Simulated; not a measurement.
## BaZn2P2: equation of state with PBE

Crystal: BaZn2P2.

```
CELL_PARAMETERS angstrom
-2.00950 2.00950 6.61400
2.00950 -2.00950 6.61400
2.00950 2.00950 -6.61400
ATOMIC_POSITIONS crystal
Ba 0.00000 0.00000 0.00000
Zn 0.25000 0.75000 0.50000
Zn 0.75000 0.25000 0.50000
P 0.63930 0.63930 0.00000
P 0.36070 0.36070 0.00000
```

```json
{
 "Program": "unnamed code",
 "Task": "equation of state",
 "Functional": "PBE",
 "Potentials or basis": "built-in PAW",
 "Cutoff": "420 eV",
 "Density cutoff": "1680 eV",
 "k mesh": "9 × 9 × 9",
 "Occupations": "fermi-dirac, width 0.05 eV",
 "Spin": "no spin polarisation"
}
```

```json
{
 "Equilibrium volume": "21.50 Å³/atom",
 "Bulk modulus at fixed shape and positions": "63 GPa",
 "Pressure derivative of the bulk modulus": "4.4"
}
```

Energy against volume, from the lowest point:
```csv
volume (Å³/atom),energy (meV/atom)
20.084,20.54
20.512,9.55
20.939,2.85
21.366,0.00
21.794,0.63
22.221,4.37
22.648,10.91
```

All runs of the series together: 74 s on 2 threads of Arm Neoverse V1, on a shared host.

Caveat: the cell was scaled at fixed shape and fractional positions, which overstates the stiffness of a crystal with free parameters, most of all of layers and chains. The run has no spin-orbit coupling, so splittings on Ba are missing.
